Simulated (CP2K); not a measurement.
# MnO (Fm-3m) in CP2K: equation of state

Aim: energy against volume of MnO in PBE, for its equilibrium volume and stiffness.

Everything below comes from runs of CP2K 2026.2. Logs are shortened: lines on timing, memory, paths and dates and some standing lists are left out, and cuts for length are marked.

### Step 1. Starting point

The structure is cubic, space group Fm-3m (No. 225). Conventional cell: a = 4.448 Å, b = 4.448 Å, c = 4.448 Å, α = 90.00°, β = 90.00°, γ = 90.00°. Mn (site symmetry m-3m) has 6 O at 2.22 Å as nearest neighbours. O (site symmetry m-3m) has 6 Mn at 2.22 Å as nearest neighbours.

The cell is a database's computed one.

### Step 2. Single point, PBE, collinear spin, ferromagnetic start, 11.00 Å³/atom

Contents of mno_eos.inp:

```
&GLOBAL
  PROJECT mno_eos
  RUN_TYPE ENERGY_FORCE
  PRINT_LEVEL LOW
&END GLOBAL
&FORCE_EVAL
  METHOD QS
  STRESS_TENSOR ANALYTICAL
  &DFT
    BASIS_SET_FILE_NAME BASIS_MOLOPT_UZH
    POTENTIAL_FILE_NAME POTENTIAL_UZH
    UKS T
    MULTIPLICITY 6
    &MGRID
      CUTOFF 600
      REL_CUTOFF 60
      NGRIDS 5
    &END MGRID
    &QS
      METHOD GPW
      EPS_DEFAULT 1.0E-10
    &END QS
    &KPOINTS
      SCHEME MONKHORST-PACK 10 10 10
      GAMMA_CENTERED T
      SYMMETRY T
      SYMMETRY_BACKEND SPGLIB
    &END KPOINTS
    &SCF
      SCF_GUESS ATOMIC
      EPS_SCF 1.0E-6
      MAX_SCF 150
      ADDED_MOS 13 18
      CHOLESKY OFF
      EPS_EIGVAL 1.0E-7
      &DIAGONALIZATION ON
        ALGORITHM STANDARD
      &END DIAGONALIZATION
      &MIXING ON
        METHOD BROYDEN_MIXING
        ALPHA 0.2
        BETA 1.5
        NBUFFER 10
      &END MIXING
      &SMEAR ON
        METHOD FERMI_DIRAC
        ELECTRONIC_TEMPERATURE [K] 580.226
      &END SMEAR
    &END SCF
    &XC
      &XC_FUNCTIONAL
        &GGA_X_PBE
        &END GGA_X_PBE
        &GGA_C_PBE
        &END GGA_C_PBE
      &END XC_FUNCTIONAL
    &END XC
    &PRINT
      &KPOINTS ON
      &END KPOINTS
      &MULLIKEN ON
      &END MULLIKEN
      &MO ON
        ENERGIES T
        OCCUPATION_NUMBERS T
        &EACH
          QS_SCF 0
        &END EACH
        ADD_LAST NUMERIC
      &END MO
    &END PRINT
  &END DFT
  &SUBSYS
    &CELL
      A 3.1450804348 0.0000000000 0.0000000000
      B 1.5725402174 2.7237195535 0.0000000000
      C 1.5725402174 0.9079065178 2.5679474217
      PERIODIC XYZ
    &END CELL
    &COORD
      SCALED
      Mn  0.0000000000 0.0000000000 0.0000000000
      O   0.5000000000 0.5000000000 0.5000000000
    &END COORD
    &KIND Mn
      BASIS_SET TZVP-MOLOPT-PBE-GTH-q15
      POTENTIAL GTH-PBE-q15
      MAGNETIZATION 4.0
    &END KIND
    &KIND O
      BASIS_SET TZVP-MOLOPT-PBE-GTH-q6
      POTENTIAL GTH-PBE-q6
    &END KIND
    &PRINT
      &ATOMIC_COORDINATES ON
      &END ATOMIC_COORDINATES
      &CELL ON
      &END CELL
    &END PRINT
  &END SUBSYS
  &PRINT
    &FORCES ON
    &END FORCES
    &STRESS_TENSOR ON
    &END STRESS_TENSOR
  &END PRINT
&END FORCE_EVAL
```

Potentials or basis: POTENTIAL_UZH Mn GTH-PBE-q15, O GTH-PBE-q6; TZVP-MOLOPT-PBE-GTH basis.

Run with:

```console
> OMP_NUM_THREADS=1 cp2k.psmp -i mno_eos.inp -o mno_eos.out
```

mno_eos.out:

```text

 CP2K| version string:                                       CP2K version 2026.2
 CP2K| Input file name                                               mno_eos.inp

 GLOBAL| Force Environment number                                              1
 GLOBAL| Basis set file name                                    BASIS_MOLOPT_UZH
 GLOBAL| Potential file name                                       POTENTIAL_UZH
 GLOBAL| MM Potential file name                                     MM_POTENTIAL
 GLOBAL| Coordinate file name                                      __STD_INPUT__
 GLOBAL| Method name                                                        CP2K
 GLOBAL| Project name                                                    mno_eos
 GLOBAL| Run type                                                   ENERGY_FORCE
 GLOBAL| FFT library                                                       FFTW3
[... 8 lines left out ...]
 GLOBAL| CPU model name                                                  UNKNOWN

 CELL| Volume [angstrom^3]:                                            21.997852
 CELL| Vector a [angstrom]:       3.145     0.000     0.000   |a| =     3.145080
 CELL| Vector b [angstrom]:       1.573     2.724     0.000   |b| =     3.145080
 CELL| Vector c [angstrom]:       1.573     0.908     2.568   |c| =     3.145080
 CELL| Angle (b,c), alpha [degree]:                                    60.000000
 CELL| Angle (a,c), beta  [degree]:                                    60.000000
 CELL| Angle (a,b), gamma [degree]:                                    60.000000
 CELL| Numerically orthorhombic:                                              NO
 CELL| Periodicity                                                           XYZ

 CELL_REF| Volume [angstrom^3]:                                        21.997852
 CELL_REF| Vector a [angstrom     3.145     0.000     0.000   |a| =     3.145080
 CELL_REF| Vector b [angstrom     1.573     2.724     0.000   |b| =     3.145080
 CELL_REF| Vector c [angstrom     1.573     0.908     2.568   |c| =     3.145080
 CELL_REF| Angle (b,c), alpha [degree]:                                60.000000
 CELL_REF| Angle (a,c), beta  [degree]:                                60.000000
 CELL_REF| Angle (a,b), gamma [degree]:                                60.000000
 CELL_REF| Numerically orthorhombic:                                          NO
 CELL_REF| Periodicity                                                       XYZ
[... 10 lines left out ...]

  Total number of            - Atomic kinds:                                   2
                             - Atoms:                                          2
                             - Shell sets:                                     2
                             - Shells:                                        18
                             - Primitive Cartesian functions:                 11
                             - Cartesian basis functions:                     59
                             - Spherical basis functions:                     52

  Maximum angular momentum of- Orbital basis functions:                        3
                             - Local part of the GTH pseudopotential:          2
                             - Non-local part of the GTH pseudopotential:      3

 MODULE QUICKSTEP: ATOMIC COORDINATES IN ANGSTROM

[... 136 lines left out ...]
    32 Broy./Diag. 0.20E+00   10.8     0.00001098      -119.5737007798 -3.11E-05
    33 Broy./Diag. 0.20E+00   10.9     0.00001494      -119.5740044928 -3.04E-04
    34 Broy./Diag. 0.20E+00   10.7     0.00001435      -119.5743330080 -3.29E-04
    35 Broy./Diag. 0.20E+00   10.8     0.00001317      -119.5746506524 -3.18E-04
    36 Broy./Diag. 0.20E+00   10.8     0.00000555      -119.5749004618 -2.50E-04
    37 Broy./Diag. 0.20E+00   10.8     0.00000226      -119.5749797156 -7.93E-05
    38 Broy./Diag. 0.20E+00   10.8     0.00000251      -119.5750092671 -2.96E-05
    39 Broy./Diag. 0.20E+00   10.8     0.00000070      -119.5750274576 -1.82E-05

  *** SCF run converged in    39 steps ***

  Electronic density on regular grids:        -20.9999999905        0.0000000095
  Core density on regular grids:               20.9999999994       -0.0000000006
  Total charge density on r-space grids:        0.0000000089
  Total charge density g-space grids:           0.0000000089

  Overlap energy of the core charge distribution:               0.00000000000000
  Self energy of the core charge distribution:               -214.76375356861973
  Core Hamiltonian energy:                                     59.94260781986991
  Hartree energy:                                              50.45396563481830
  Exchange-correlation energy:                                -15.20762156734851
  Electronic entropic energy:                                  -0.00022577548335
  Fermi energy:                                                 0.39042734018045

  Total energy:                                              -119.57502745756335
  Total energy (extrapolated to T->0):                       -119.57491456982167

 MO| ALPHA EIGENVALUES AND OCCUPATION NUMBERS FOR K POINT 1
 MO|
 MO|  Index      Eigenvalue [a.u.]        Eigenvalue [eV]             Occupation
 MO|      1              -2.612604             -71.092561               1.000000
 MO|      2              -1.466725             -39.911611               1.000000
 MO|      3              -1.464893             -39.861763               1.000000
 MO|      4              -1.464893             -39.861763               1.000000
 MO|      5              -0.318710              -8.672548               1.000000
 MO|      6               0.098463               2.679302               1.000000
[... 442 lines left out ...]
 MO|     25               1.918033              52.192331               0.000000
 MO|     26               1.960044              53.335521               0.000000
 MO| Sum:                                                               8.001922
 MO| E(Fermi):            0.390427 a.u.         10.624068 eV
 MO| Band gap:            0.174566 a.u.          4.750192 eV

 [... the levels of further k-points ...]

  Integrated spin density:                                          4.8533446516
  Integrated absolute spin density:                                 4.8533446516

 !-----------------------------------------------------------------------------!
                     Mulliken Population Analysis

 #  Atom  Element  Kind  Atomic population (alpha,beta) Net charge  Spin moment
       1     Mn       1         9.302247     4.474258     1.223495     4.827989
       2     O        2         3.624426     3.599069    -1.223495     0.025356
 # Total charge and spin       12.926672     8.073328    -0.000000     4.853345

 !-----------------------------------------------------------------------------!

 ENERGY| Total FORCE_EVAL ( QS ) energy [hartree]           -119.575024267319279

 FORCES| Atomic forces [hartree/bohr]
 FORCES|   Atom     x               y               z               |f|
 FORCES|      1  2.37962621E-10  5.92918104E-10 -2.99525615E-10   7.05615817E-10
 FORCES|      2  6.59877212E-08  1.64169185E-07 -8.29116080E-08   1.95397634E-07
 FORCES| Sum     6.62256838E-08  1.64762103E-07 -8.32111336E-08
 FORCES| Total atomic force                                       1.96103250E-07

 STRESS| Analytical stress tensor [bar]
 STRESS|                        x                   y                   z
 STRESS|      x        2.96637732882E+04   1.75735408089E+01   1.24258467263E+01
 STRESS|      y        1.75735408089E+01   2.96434635480E+04   7.16939078952E+00
 STRESS|      z        1.24258467263E+01   7.16939078952E+00   2.96383830631E+04
 STRESS| 1/3 Trace                                             2.96485399664E+04
 STRESS| Determinant                                           2.60621110672E+13

 STRESS| Eigenvectors and eigenvalues of the analytical stress tensor [bar]
 STRESS|                        1                   2                   3
 STRESS| Eigenvalues   2.96333139478E+04   2.96333220573E+04   2.96789838942E+04
 STRESS|      x          -0.364954429966     -0.447100439057      0.816645248222
 STRESS|      y          -0.025502351360      0.881617596464      0.471274913060
 STRESS|      z           0.930676041447     -0.151167493196      0.333152359856
```

Wall time 7.5 min (1 thread of Arm Neoverse V1, shared host); peak memory 0.45 GiB.

What came out:

* Free energy: -3253.8019 eV
* Pressure: 3.0 GPa
* Net moment: 4.85 μB per cell
* Absolute moment: 4.85 μB per cell
* Site moments: Mn +4.83; O +0.03 μB
* Mulliken charges: Mn +1.22; O -1.22 e

Caveat: Mulliken charges move with the basis; the basis of atomic orbitals isn't converged, which shifts pressures, moduli and gaps; a cell with one magnetic atom can't hold antiferromagnetic order, which such compounds often take.

### Step 3. Single point, PBE, collinear spin, ferromagnetic start, 10.78 Å³/atom (volume scaled by 0.98)

Changes to mno_eos.inp since step 2:

```diff
@@ -13,2 +13,3 @@
     MULTIPLICITY 6
+    WFN_RESTART_FILE_NAME previous-RESTART.kp
     &MGRID
@@ -29,3 +30,3 @@
     &SCF
-      SCF_GUESS ATOMIC
+      SCF_GUESS RESTART
       EPS_SCF 1.0E-6
@@ -74,5 +75,5 @@
     &CELL
-      A 3.1450804348 0.0000000000 0.0000000000
-      B 1.5725402174 2.7237195535 0.0000000000
-      C 1.5725402174 0.9079065178 2.5679474217
+      A 3.1239718764 0.0000000000 0.0000000000
+      B 1.5619859382 2.7054390057 0.0000000000
+      C 1.5619859382 0.9018130019 2.5507123559
       PERIODIC XYZ
```

Potentials or basis: POTENTIAL_UZH Mn GTH-PBE-q15, O GTH-PBE-q6; TZVP-MOLOPT-PBE-GTH basis.

Run with:

```console
> OMP_NUM_THREADS=1 cp2k.psmp -i mno_eos.inp -o mno_eos.out
```

It took 5.2 min on 1 thread of Arm Neoverse V1, shared host; peak memory 0.45 GiB.

The run converged. Its results:

```yaml
Free_energy: -3253.7903 eV
Pressure: 5.6 GPa
Net_moment: 4.81 μB per cell
Absolute_moment: 4.81 μB per cell
Site_moments: Mn +4.79; O +0.02 μB
Mulliken_charges: Mn +1.22; O -1.22 e
```

Caveat: Mulliken charges move with the basis; the basis of atomic orbitals isn't converged, which shifts pressures, moduli and gaps; a cell with one magnetic atom can't hold antiferromagnetic order, which such compounds often take.

### Step 4. Single point, PBE, collinear spin, ferromagnetic start, 11.22 Å³/atom (volume scaled by 1.02)

Changes to mno_eos.inp since step 3:

```diff
@@ -75,5 +75,5 @@
     &CELL
-      A 3.1239718764 0.0000000000 0.0000000000
-      B 1.5619859382 2.7054390057 0.0000000000
-      C 1.5619859382 0.9018130019 2.5507123559
+      A 3.1659093891 0.0000000000 0.0000000000
+      B 1.5829546945 2.7417579570 0.0000000000
+      C 1.5829546945 0.9139193190 2.5849541916
       PERIODIC XYZ
```

Run with:

```console
> OMP_NUM_THREADS=1 cp2k.psmp -i mno_eos.inp -o mno_eos.out
```

Run time: 7.1 min. Hardware: 1 thread of Arm Neoverse V1, shared host; peak memory 0.45 GiB.

Results (log left out):

```
Free energy      : -3253.8069 eV
Pressure         : 0.7 GPa
Net moment       : 4.90 μB per cell
Absolute moment  : 4.90 μB per cell
Site moments     : Mn +4.87; O +0.03 μB
Mulliken charges : Mn +1.23; O -1.23 e
```

Caveat: Mulliken charges move with the basis; the basis of atomic orbitals isn't converged, which shifts pressures, moduli and gaps; a cell with one magnetic atom can't hold antiferromagnetic order, which such compounds often take.

### Step 5. Single point, PBE, collinear spin, ferromagnetic start, 10.56 Å³/atom (volume scaled by 0.96)

Changes to mno_eos.inp since step 4:

```diff
@@ -75,5 +75,5 @@
     &CELL
-      A 3.1659093891 0.0000000000 0.0000000000
-      B 1.5829546945 2.7417579570 0.0000000000
-      C 1.5829546945 0.9139193190 2.5849541916
+      A 3.1025741372 0.0000000000 0.0000000000
+      B 1.5512870686 2.6869080200 0.0000000000
+      C 1.5512870686 0.8956360066 2.5332411751
       PERIODIC XYZ
```

Run with:

```console
> OMP_NUM_THREADS=1 cp2k.psmp -i mno_eos.inp -o mno_eos.out
```

Wall time 6.8 min (1 thread of Arm Neoverse V1, shared host); peak memory 0.43 GiB.

The run converged. Its results:

- Free energy: -3253.7702 eV
- Pressure: 9.0 GPa
- Net moment: 4.80 μB per cell
- Absolute moment: 4.80 μB per cell
- Site moments: Mn +4.78; O +0.02 μB
- Mulliken charges: Mn +1.22; O -1.22 e

Caveat: Mulliken charges move with the basis; the basis of atomic orbitals isn't converged, which shifts pressures, moduli and gaps; a cell with one magnetic atom can't hold antiferromagnetic order, which such compounds often take.

### Step 6. Single point, PBE, collinear spin, ferromagnetic start, 11.44 Å³/atom (volume scaled by 1.04)

Changes to mno_eos.inp since step 5:

```diff
@@ -75,5 +75,5 @@
     &CELL
-      A 3.1025741372 0.0000000000 0.0000000000
-      B 1.5512870686 2.6869080200 0.0000000000
-      C 1.5512870686 0.8956360066 2.5332411751
+      A 3.1864678183 0.0000000000 0.0000000000
+      B 1.5932339091 2.7595620790 0.0000000000
+      C 1.5932339091 0.9198540263 2.6017400788
       PERIODIC XYZ
```

Potentials or basis: POTENTIAL_UZH Mn GTH-PBE-q15, O GTH-PBE-q6; TZVP-MOLOPT-PBE-GTH basis.

Run with:

```console
> OMP_NUM_THREADS=1 cp2k.psmp -i mno_eos.inp -o mno_eos.out
```

It took 5.3 min on 1 thread of Arm Neoverse V1, shared host; peak memory 0.45 GiB.

It converged, with:

```yaml
Free_energy: -3253.8059 eV
Pressure: -1.5 GPa
Net_moment: 4.93 μB per cell
Absolute_moment: 4.93 μB per cell
Site_moments: Mn +4.90; O +0.03 μB
Mulliken_charges: Mn +1.23; O -1.23 e
```

Caveat: Mulliken charges move with the basis; the basis of atomic orbitals isn't converged, which shifts pressures, moduli and gaps; a cell with one magnetic atom can't hold antiferromagnetic order, which such compounds often take.

### Step 7. Single point, PBE, collinear spin, ferromagnetic start, 10.34 Å³/atom (volume scaled by 0.94)

Changes to mno_eos.inp since step 6:

```diff
@@ -75,5 +75,5 @@
     &CELL
-      A 3.1864678183 0.0000000000 0.0000000000
-      B 1.5932339091 2.7595620790 0.0000000000
-      C 1.5932339091 0.9198540263 2.6017400788
+      A 3.0808771047 0.0000000000 0.0000000000
+      B 1.5404385524 2.6681178386 0.0000000000
+      C 1.5404385524 0.8893726128 2.5155256222
       PERIODIC XYZ
```

Run with:

```console
> OMP_NUM_THREADS=1 cp2k.psmp -i mno_eos.inp -o mno_eos.out
```

Wall time 4.4 min (1 thread of Arm Neoverse V1, shared host); peak memory 0.45 GiB.

Results (log left out):

```
Free energy      : -3253.7406 eV
Pressure         : 12.3 GPa
Net moment       : 4.75 μB per cell
Absolute moment  : 4.75 μB per cell
Site moments     : Mn +4.74; O +0.02 μB
Mulliken charges : Mn +1.21; O -1.21 e
```

Caveat: Mulliken charges move with the basis; the basis of atomic orbitals isn't converged, which shifts pressures, moduli and gaps; a cell with one magnetic atom can't hold antiferromagnetic order, which such compounds often take.

### Step 8. Single point, PBE, collinear spin, ferromagnetic start, 11.66 Å³/atom (volume scaled by 1.06)

Changes to mno_eos.inp since step 7:

```diff
@@ -75,5 +75,5 @@
     &CELL
-      A 3.0808771047 0.0000000000 0.0000000000
-      B 1.5404385524 2.6681178386 0.0000000000
-      C 1.5404385524 0.8893726128 2.5155256222
+      A 3.2067643389 0.0000000000 0.0000000000
+      B 1.6033821694 2.7771393814 0.0000000000
+      C 1.6033821694 0.9257131271 2.6183121185
       PERIODIC XYZ
```

Run with:

```console
> OMP_NUM_THREADS=1 cp2k.psmp -i mno_eos.inp -o mno_eos.out
```

Wall time 7 min (1 thread of Arm Neoverse V1, shared host); peak memory 0.45 GiB.

It converged, with:

- Free energy: -3253.7988 eV
- Pressure: -3.6 GPa
- Net moment: 4.95 μB per cell
- Absolute moment: 4.95 μB per cell
- Site moments: Mn +4.92; O +0.04 μB
- Mulliken charges: Mn +1.23; O -1.23 e

Caveat: Mulliken charges move with the basis; the basis of atomic orbitals isn't converged, which shifts pressures, moduli and gaps; a cell with one magnetic atom can't hold antiferromagnetic order, which such compounds often take.

### Step 9. Equation of state, PBE, collinear spin, ferromagnetic start

Potentials or basis: POTENTIAL_UZH Mn GTH-PBE-q15, O GTH-PBE-q6; TZVP-MOLOPT-PBE-GTH basis.

No new run: the results of the series are fitted here.

What came out:

- Equilibrium volume: 11.28 Å³/atom
- Bulk modulus: 112 GPa
- Pressure derivative of the bulk modulus: 6.0 (rough: it moves with the points fitted)

Energy against volume, from the lowest point:
```csv
volume (Å³/atom),energy (meV/atom)
10.339,33.16
10.559,18.38
10.779,8.33
10.999,2.52
11.219,0.00
11.439,0.51
11.659,4.08
```

Caveat: the basis of atomic orbitals isn't converged, which shifts pressures, moduli and gaps.
